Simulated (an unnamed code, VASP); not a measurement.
# TaS2 in VASP and in the unnamed code

```
Ta S
1.0
     3.35000    0.00000    0.00000
    -1.67500    2.90119    0.00000
     0.00000    0.00000    5.86000
Ta S
1 2
Direct
  0.00000 0.00000 0.00000
  0.66667 0.33333 0.75000
  0.33333 0.66667 0.25000
```

Alike in both runs: task single point; functional PBE; k mesh 9 × 9 × 5; occupations gaussian, width 0.03 eV; no spin polarisation.

```csv
,VASP,unnamed code
version,VASP 6.6.1,unnamed code
potentials or method,"VASP PAW PBE potentials, release 64 (Ta_pv, S)",unnamed-code PAW
plane-wave cutoff (eV),520,420
valence electrons in the cell,23,25
```

|  | VASP | unnamed code | unnamed code less VASP |
| --- | --- | --- | --- |
| gap on the k mesh at the Fermi level (eV) | none | none | - |
| pressure (GPa) | 9.1 | 9.1 | 0.00 |
| largest component of the traceless stress (GPa) | 3.40 | 3.33 | -0.069 |
| rms of the force components (eV/Å) | 0.594 | 0.588 | -0.0058 |

Atom by atom the forces differ by 0.006 eV/Å (rms over components). A gap of «none» marks a metal or a gap that the smearing closes. The two sets of potentials don't hold the same shells in valence.

Caveats: this functional lacks dispersion, which binds the layers, so the pressure and a relaxed spacing across them are unreliable; forces of over 1 eV/Å show positions far from the minimum, so gaps and moduli don't describe the material at rest. The runs have no spin-orbit coupling, so splittings on Ta are missing.

Time and hardware:

|  | VASP | unnamed code |
| --- | --- | --- |
| wall time | not given | 6.2 s |
| run on | 1 core | 2 threads |
| processor | Intel Xeon Platinum 8375C (Ice Lake) | Intel Xeon at 2.5 GHz (Skylake/Cascade Lake) |
| launch command | `mpirun -np 1 vasp_std > vasp.out` | `dft run input.yaml --threads 2 --pin off --max-ram 5632MiB --backend cpu --events-out ev --progress --plain --runs-dir out` |

Each time is that of a single run on a host shared with other jobs, which can slow it. A run may also have computed things that aren't shown. The unnamed code was a development build.
